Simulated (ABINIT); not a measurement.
# CeH2 (Fm-3m) in ABINIT: reference runs

Reference runs on CeH2: the cell as given.

All numbers are computed with ABINIT 10.8.3 (patched build); they aren't measurements. Logs are shortened: lines on timing, memory, paths and dates and some standing lists are left out, and cuts for length are marked. The log counts tension as positive stress, the text compression.

## (1) The structure

Symmetry: Fm-3m, No. 225, cubic system. The conventional cell has a = 5.590 Å, b = 5.590 Å, c = 5.590 Å, α = 90.00°, β = 90.00°, γ = 90.00°. Ce (site symmetry m-3m) has 8 H at 2.42 Å as nearest neighbours. H (site symmetry -43m) is surrounded by 4 Ce at 2.42 Å.

## (2) Single point, PBE, collinear spin, ferromagnetic start

Input file run.abi:

```
pp_dirpath "./"
pseudos "Ce.GGA_PBE-JTH.xml, H.GGA_PBE-JTH.xml"

structure "poscar:POSCAR"
natom 3

ecut 25.0
pawecutdg 47.0

kptopt 1
ngkpt 8 8 8
nshiftk 1
shiftk 0.0 0.0 0.0

ixc 11

nband 15
occopt 3
tsmear 0.05 eV

nsppol 2
spinat
     0.0000000000     0.0000000000     1.0000000000
     0.0000000000     0.0000000000     0.0000000000
     0.0000000000     0.0000000000     0.0000000000

nstep 100
tolvrs 1.0e-9

iomode 3
prtwf 0
prteig 0
prtebands 0
enunit 1
prtden 1
prtvha 1
prtvclmb 1
prtpot 1
```

Input file POSCAR:

```
CeH2
1.0
    0.0000000000      2.7950000000      2.7950000000
    2.7950000000      0.0000000000      2.7950000000
    2.7950000000      2.7950000000      0.0000000000
Ce H
1 2
Direct
    0.0000000000      0.0000000000      0.0000000000  Ce
    0.7500000000      0.7500000000      0.7500000000  H
    0.2500000000      0.2500000000      0.2500000000  H
```

Potentials or basis: JTH PAW PBE v2.0.

Command:

```console
$ abinit run.abi > log 2>&1
```

run.abo:

```text
.Version 10.8.3 of ABINIT
 Symmetries : space group Fm -3 m (#225); Bravais cF (face-center cubic)
================================================================================
 Values of the parameters that define the memory need of the present run
     intxc =       0    ionmov =       0      iscf =      17    lmnmax =      32
     lnmax =       8     mgfft =      36  mpssoang =       4    mqgrid =    3001
     natom =       3  nloc_mem =       2    nspden =       2   nspinor =       1
    nsppol =       2      nsym =      48    n1xccc =       1    ntypat =       2
    occopt =       3   xclevel =       2
       mpw =        1780          nfft =       46656          nkpt =          29
 PAW method is used; the additional fine FFT grid is defined by:
   mgfftf=        48    nfftf =    110592
================================================================================
================================================================================

--------------------------------------------------------------------------------
------------- Echo of variables that govern the present computation ------------
--------------------------------------------------------------------------------
 -outvars: echo values of preprocessed input variables --------
            acell      1.0000000000E+00  1.0000000000E+00  1.0000000000E+00 Bohr
              amu      1.40115000E+02  1.00794000E+00
             ecut      2.50000000E+01 Hartree
           enunit           1
              ixc          11
         kptrlatt        8    0    0      0    8    0      0    0    8
          kptrlen      5.97565704E+01
            natom           3
            nband          15
            ngfft          36      36      36
          ngfftdg          48      48      48
             nkpt          29
           nspden           2
           nsppol           2
            nstep         100
             nsym          48
           ntypat           2
           occopt           3
        pawecutdg      4.70000000E+01 Hartree
         pawxcdev           0
        prtebands           0
           prteig           0
           prtpot           1
         prtvclmb           1
           prtvha           1
            prtwf           0
            rprim      0.0000000000E+00  5.2817845219E+00  5.2817845219E+00
                       5.2817845219E+00  0.0000000000E+00  5.2817845219E+00
                       5.2817845219E+00  5.2817845219E+00  0.0000000000E+00
          spgroup         225
           spinat      0.0000000000E+00  0.0000000000E+00  1.0000000000E+00
                       0.0000000000E+00  0.0000000000E+00  0.0000000000E+00
                       0.0000000000E+00  0.0000000000E+00  0.0000000000E+00
           tolvrs      1.00000000E-09
           tsmear      1.83746611E-03 Hartree
            typat      1  2  2
           useylm           1
           xangst      0.0000000000E+00  0.0000000000E+00  0.0000000000E+00
                       4.1925000000E+00  4.1925000000E+00  4.1925000000E+00
                       1.3975000000E+00  1.3975000000E+00  1.3975000000E+00
            xcart      0.0000000000E+00  0.0000000000E+00  0.0000000000E+00
                       7.9226767829E+00  7.9226767829E+00  7.9226767829E+00
                       2.6408922610E+00  2.6408922610E+00  2.6408922610E+00
             xred      0.0000000000E+00  0.0000000000E+00  0.0000000000E+00
                       7.5000000000E-01  7.5000000000E-01  7.5000000000E-01
                       2.5000000000E-01  2.5000000000E-01  2.5000000000E-01
            znucl       58.00000    1.00000

================================================================================

 chkinp: Checking input parameters for consistency.

================================================================================
== DATASET  1 ==================================================================

--- !DatasetInfo
iteration_state: {dtset: 1, }
dimensions: {natom: 3, nkpt: 29, mband: 15, nsppol: 2, nspinor: 1, nspden: 2, mpw: 1780, }
cutoff_energies: {ecut:  25.0, pawecutdg:  47.0, }
electrons: {nelect:   1.40000000E+01, charge:   0.00000000E+00, occopt:   3.00000000E+00, tsmear:   1.83746611E-03, }
meta: {optdriver: 0, ionmov: 0, optcell: 0, iscf: 17, paral_kgb: 0, }
...

 Exchange-correlation functional for the present dataset will be:
  GGA: Perdew-Burke-Ernzerhof functional - ixc=11
  J.P.Perdew, K.Burke, M.Ernzerhof, PRL 77, 3865 (1996)

 Real(R)+Recip(G) space primitive vectors, cartesian coordinates (Bohr,Bohr^-1):
 R(1)=  0.0000000  5.2817845  5.2817845  G(1)= -0.0946650  0.0946650  0.0946650
 R(2)=  5.2817845  0.0000000  5.2817845  G(2)=  0.0946650 -0.0946650  0.0946650
 R(3)=  5.2817845  5.2817845  0.0000000  G(3)=  0.0946650  0.0946650 -0.0946650
 Unit cell volume ucvol=  2.9469450E+02 bohr^3
 Angles (23,13,12)=  6.00000000E+01  6.00000000E+01  6.00000000E+01 degrees

 Coarse grid specifications (used for wave-functions):

 getcut: wavevector=  0.0000  0.0000  0.0000  ngfft=  36  36  36
         ecut(hartree)=     25.000   => boxcut(ratio)=   2.14127

 Fine grid specifications (used for densities):
[... 61 lines left out ...]
 ETOT 29  -40.511505578149     1.366E-10 1.506E-04 2.492E-08 6.800E-05 8.314E-01
 ETOT 30  -40.511505578250    -1.003E-10 2.207E-05 2.326E-08 1.632E-05 8.314E-01
 ETOT 31  -40.511505578250    -7.034E-13 1.409E-04 5.660E-09 3.991E-05 8.315E-01
 ETOT 32  -40.511505578253    -2.451E-12 2.062E-05 3.845E-10 4.694E-06 8.315E-01

 At SCF step   32       nres2   =  3.84E-10 < tolvrs=  1.00E-09 =>converged.

 Cartesian components of stress tensor (hartree/bohr^3)
  sigma(1 1)=  1.05051767E-04  sigma(3 2)=  0.00000000E+00
  sigma(2 2)=  1.05051767E-04  sigma(3 1)=  0.00000000E+00
  sigma(3 3)=  1.05051767E-04  sigma(2 1)=  0.00000000E+00

--- !ResultsGS
iteration_state: {dtset: 1, }
comment   : Summary of ground state results
lattice_vectors:
- [  0.0000000,   5.2817845,   5.2817845, ]
- [  5.2817845,   0.0000000,   5.2817845, ]
- [  5.2817845,   5.2817845,   0.0000000, ]
lattice_lengths: [   7.46957,    7.46957,    7.46957, ]
lattice_angles: [ 60.000,  60.000,  60.000, ] # degrees, (23, 13, 12)
lattice_volume:   2.9469450E+02
convergence: {deltae: -2.451E-12, res2:  3.845E-10, residm:  2.062E-05, diffor: null, }
etotal    :  -4.05115056E+01
entropy   :   0.00000000E+00
fermie    :   2.49624650E-01
cartesian_stress_tensor: # hartree/bohr^3
- [  1.05051767E-04,   0.00000000E+00,   0.00000000E+00, ]
- [  0.00000000E+00,   1.05051767E-04,   0.00000000E+00, ]
- [  0.00000000E+00,   0.00000000E+00,   1.05051767E-04, ]
pressure_GPa:  -3.0907E+00
xred      :
- [  0.0000E+00,   0.0000E+00,   0.0000E+00, Ce]
- [  7.5000E-01,   7.5000E-01,   7.5000E-01,  H]
- [  2.5000E-01,   2.5000E-01,   2.5000E-01,  H]
cartesian_forces: # hartree/bohr
- [ -0.00000000E+00,  -0.00000000E+00,  -0.00000000E+00, ]
- [ -0.00000000E+00,  -0.00000000E+00,  -0.00000000E+00, ]
- [ -0.00000000E+00,  -0.00000000E+00,  -0.00000000E+00, ]
force_length_stats: {min:   0.00000000E+00, max:   0.00000000E+00, mean:   0.00000000E+00, }
...

 Integrated electronic and magnetization densities in atomic spheres:
 ------------------------------------------------------------------------------------------------------------
 Radius=ratsph(iatom), smearing ratsm=  0.0000. Diff(up-dn)=approximate z local magnetic moment.
    Atom    Radius    up_density   dn_density  Total(up+dn)  Diff(up-dn)
    1 Ce   2.50512     4.881143     4.049675      8.930818     0.831469
    2  H   0.99495     0.217592     0.221673      0.439265    -0.004081
    3  H   0.99495     0.217592     0.221673      0.439265    -0.004081
 ------------------------------------------------------------------------------------------------------------
  Sum:                 5.316328     4.493021      9.809348     0.823307
 Total magnetization (from the atomic spheres):                0.823307
 Total magnetization (exact up - dn):                          0.959624

================================================================================

 ----iterations are completed or convergence reached----

 Mean square residual over all n,k,spin=   27.558E-09; max=  20.625E-06
 reduced coordinates (array xred) for    3 atoms
       0.000000000000      0.000000000000      0.000000000000
       0.750000000000      0.750000000000      0.750000000000
       0.250000000000      0.250000000000      0.250000000000
 rms dE/dt=  0.0000E+00; max dE/dt=  0.0000E+00; dE/dt below (all hartree)
    1       0.000000000000      0.000000000000      0.000000000000
    2       0.000000000000      0.000000000000      0.000000000000
    3       0.000000000000      0.000000000000      0.000000000000

 cartesian coordinates (angstrom) at end:
    1      0.00000000000000     0.00000000000000     0.00000000000000
    2      4.19250000000000     4.19250000000000     4.19250000000000
    3      1.39750000000000     1.39750000000000     1.39750000000000

 cartesian forces (hartree/bohr) at end:
    1     -0.00000000000000    -0.00000000000000    -0.00000000000000
    2     -0.00000000000000    -0.00000000000000    -0.00000000000000
    3     -0.00000000000000    -0.00000000000000    -0.00000000000000
 frms,max,avg= 0.0000000E+00 0.0000000E+00   0.000E+00  0.000E+00  0.000E+00 h/b

 cartesian forces (eV/Angstrom) at end:
    1     -0.00000000000000    -0.00000000000000    -0.00000000000000
    2     -0.00000000000000    -0.00000000000000    -0.00000000000000
    3     -0.00000000000000    -0.00000000000000    -0.00000000000000
 frms,max,avg= 0.0000000E+00 0.0000000E+00   0.000E+00  0.000E+00  0.000E+00 e/A
 length scales=  1.000000000000  1.000000000000  1.000000000000 bohr
              =  0.529177210544  0.529177210544  0.529177210544 angstroms
 Fermi (or HOMO) energy (eV) =   6.79263   Average Vxc (eV)=  -9.67515
 Eigenvalues (   eV  ) for nkpt=  29  k points, SPIN UP:
 kpt#   1, nband= 15, wtk=  0.00195, kpt=  0.0000  0.0000  0.0000 (reduced coord)
 -28.16373  -10.52247  -10.52247  -10.52247    0.23746    4.34858    6.96039    6.96039
   6.96039    7.10945    7.10945    7.10945    7.72064    7.72064    7.72064
 prteigrs : prtvol=0 or 1, do not print more k-points.

 Eigenvalues (   eV  ) for nkpt=  29  k points, SPIN DOWN:
 kpt#   1, nband= 15, wtk=  0.00195, kpt=  0.0000  0.0000  0.0000 (reduced coord)
 -27.74920  -10.18398  -10.18398  -10.18398    0.34153    4.40255    7.41967    7.41967
   7.41967    7.82292    7.82292    7.82292    7.89709    7.89709    7.89709
 prteigrs : prtvol=0 or 1, do not print more k-points.

--- !EnergyTerms
iteration_state     : {dtset: 1, }
comment             : Components of total free energy in Hartree
kinetic             :  1.06701661057828E+01
hartree             :  6.29434607087552E+00
xc                  : -6.83510904194241E+00
Ewald energy        : -3.36090128348602E+01
psp_core            :  1.35056999690074E+00
local_psp           : -2.67393222008313E+01
PAW spherical_terms :  8.35980470395771E+00
internal            : -4.05085572001171E+01
'-kT*entropy'       : -2.94629811836783E-03
total_energy        : -4.05115034982355E+01
total_energy_eV     : -1.10237416909590E+03
...

--- !EnergyTermsDC
iteration_state     : {dtset: 1, }
comment             : '"Double-counting" decomposition of free energy'
band_energy         : -3.53716626150454E+00
Ewald energy        : -3.36090128348602E+01
psp_core            :  1.35056999690074E+00
xc_dc               : -4.93111965375331E+00
PAW spherical_terms :  2.18169473082808E-01
internal            : -4.05085592801345E+01
'-kT*entropy'       : -2.94629811836783E-03
total_energy_dc     : -4.05115055782528E+01
total_energy_dc_eV  : -1.10237422569605E+03
...

--- !EnergyTermsWithPAWCore
iteration_state     : {dtset: 1, }
comment             : 'Components of total free energy, including PAW core contributions'
Total energy        : -8.86189530025488E+03
Total energy DC     : -8.86189530233489E+03
Total energy (eV)   : -2.41144455886679E+05
Total energy DC (eV): -2.41144455943279E+05
...

 Cartesian components of stress tensor (hartree/bohr^3)
  sigma(1 1)=  1.05051767E-04  sigma(3 2)=  0.00000000E+00
  sigma(2 2)=  1.05051767E-04  sigma(3 1)=  0.00000000E+00
  sigma(3 3)=  1.05051767E-04  sigma(2 1)=  0.00000000E+00

-Cartesian components of stress tensor (GPa)         [Pressure= -3.0907E+00 GPa]
- sigma(1 1)=  3.09072970E+00  sigma(3 2)=  0.00000000E+00
- sigma(2 2)=  3.09072970E+00  sigma(3 1)=  0.00000000E+00
- sigma(3 3)=  3.09072970E+00  sigma(2 1)=  0.00000000E+00

== END DATASET(S) ==============================================================
================================================================================

 -outvars: echo values of variables after computation  --------
            acell      1.0000000000E+00  1.0000000000E+00  1.0000000000E+00 Bohr
           etotal     -4.0511505578E+01
            fcart     -0.0000000000E+00 -0.0000000000E+00 -0.0000000000E+00
                      -0.0000000000E+00 -0.0000000000E+00 -0.0000000000E+00
                      -0.0000000000E+00 -0.0000000000E+00 -0.0000000000E+00
            rprim      0.0000000000E+00  5.2817845219E+00  5.2817845219E+00
                       5.2817845219E+00  0.0000000000E+00  5.2817845219E+00
                       5.2817845219E+00  5.2817845219E+00  0.0000000000E+00
           strten      1.0505176719E-04  1.0505176719E-04  1.0505176719E-04
                       0.0000000000E+00  0.0000000000E+00  0.0000000000E+00
           xangst      0.0000000000E+00  0.0000000000E+00  0.0000000000E+00
                       4.1925000000E+00  4.1925000000E+00  4.1925000000E+00
                       1.3975000000E+00  1.3975000000E+00  1.3975000000E+00
             xred      0.0000000000E+00  0.0000000000E+00  0.0000000000E+00
                       7.5000000000E-01  7.5000000000E-01  7.5000000000E-01
                       2.5000000000E-01  2.5000000000E-01  2.5000000000E-01
 Calculation completed.
```

It took 2.6 min on 1 thread of Arm Neoverse V1, shared host; peak memory 0.23 GiB.

What came out:

```yaml
Free_energy: -1102.3742 eV
Pressure: -3.1 GPa
Band_gap_on_the_k_mesh: none (metal or under the smearing width)
Net_moment: 0.96 μB per cell
Site_moments: Ce +0.83; H -0.00 μB
Valence_electrons_inside_the_program's_atomic_spheres: Ce 8.93; H 0.44
```

Levels at points of the mesh, in eV from the Fermi level:
Spin up:
| k point | band 5 | band 6 | band 7 | band 8 | band 9 | band 10 |
| --- | --- | --- | --- | --- | --- | --- |
| (0.00, 0.00, 0.00) | -6.56 | -2.44 | 0.17 | 0.17 | 0.17 | 0.32 |
| (0.50, 0.00, 0.00) | -5.30 | -2.78 | 0.04 | 0.04 | 0.07 | 0.33 |
| (0.50, 0.50, 0.00) | -4.85 | -2.78 | -1.71 | 0.07 | 0.07 | 0.07 |
Spin down:
```
           k point  band 2  band 3  band 4  band 5  band 6  band 7  band 8  band 9  band 10  band 11
(0.00, 0.00, 0.00)  -16.98  -16.98  -16.98   -6.45   -2.39    0.63    0.63    0.63     1.03     1.03
(0.50, 0.00, 0.00)  -17.84  -17.08  -17.08   -5.24   -2.70    0.51    0.70    0.70     0.87     0.89
(0.50, 0.50, 0.00)  -17.83  -17.25  -17.25   -4.81   -2.71   -1.46    0.74    0.75     0.75     0.77
```

Caveat: the magnetic or orbital state may not be the lowest; small starting moments can end in a higher magnetic state in this program; spin-orbit coupling is left out, which moves the levels of the heavy elements; without U or exact exchange the f levels are misplaced, which can close gaps and shift moments and volumes. The state reached can hang on the start; a lower one may exist.
